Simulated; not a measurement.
**TlBiSe2 under changes of volume**

One of the cells (30.115 Å³/atom); the others are scaled copies at fixed shape and fractional positions:

```
Bi Tl Se
1.0
     2.14116    1.23620    7.58498
    -2.14116    1.23620    7.58498
     0.00000   -2.47240    7.58498
Bi Tl Se
1 1 2
Cartesian
  0.0000 0.0000 0.0000
  0.0000 0.0000 11.3775
  0.0000 0.0000 5.9435
  0.0000 0.0000 16.8114
```

The cell comes from a database or a generator and needn't be the stable form of this composition.

| Quantity | Value |
| --- | --- |
| Program | unnamed code |
| Functional | LDA |
| Potentials or basis | all-electron LAPW, scalar-relativistic |
| Cutoff | 186 eV (chosen from the basis error) |
| Basis error allowed | 0.002 eV/atom |
| k mesh | 7 × 7 × 7 |
| Occupations | fermi-dirac, width 0.05 eV |
| Spin | no spin polarisation |

| volume (Å³/atom) | energy over the lowest point (meV/atom) | pressure (GPa) | largest force (eV/Å) |
| --- | --- | --- | --- |
| 28.308 | 0.00 | -0.1 | 0.335 |
| 28.911 | 2.57 | -1.2 | 0.226 |
| 29.513 | 9.04 | -2.2 | 0.125 |
| 30.115 | 18.99 | -3.1 | 0.031 |
| 30.717 | 32.02 | -3.8 | 0.057 |
| 31.320 | 47.78 | -4.5 | 0.137 |
| 31.922 | ? | ? | ? |

Problem. What does the run at 31.922 Å³/atom give?

Solution. Energy over the lowest point 65.94 meV/atom; pressure -5.1 GPa; largest force 0.212 eV/Å.

Worked out: A Birch-Murnaghan fit of order 3 (a polynomial in V^(-2/3)) to the other rows has its minimum at 28.25 Å³/atom, just outside them, with B0 = V·E''(V) = 56 GPa and B' = 4.7 at fixed shape and positions, which overstates the stiffness. It gives 65.93 meV/atom at 31.922 Å³/atom, against the run's 65.94, and -dE/dV = -5.1 GPa, against -5.1.

Energies are extrapolated to zero smearing.

Timing: 7 timed runs behind this (LDA single point; inputs of 4 atoms) took 8.2 to 8.8 s of wall time each (median 8.5 s), on 2 threads of AMD EPYC 9B45 (Zen 5). Launch command: `dft run input.yaml --threads 2 --pin off --max-ram 6144MiB --backend cpu --events-out ev --progress --plain --runs-dir out`. The hosts were shared, and the program was a development build.
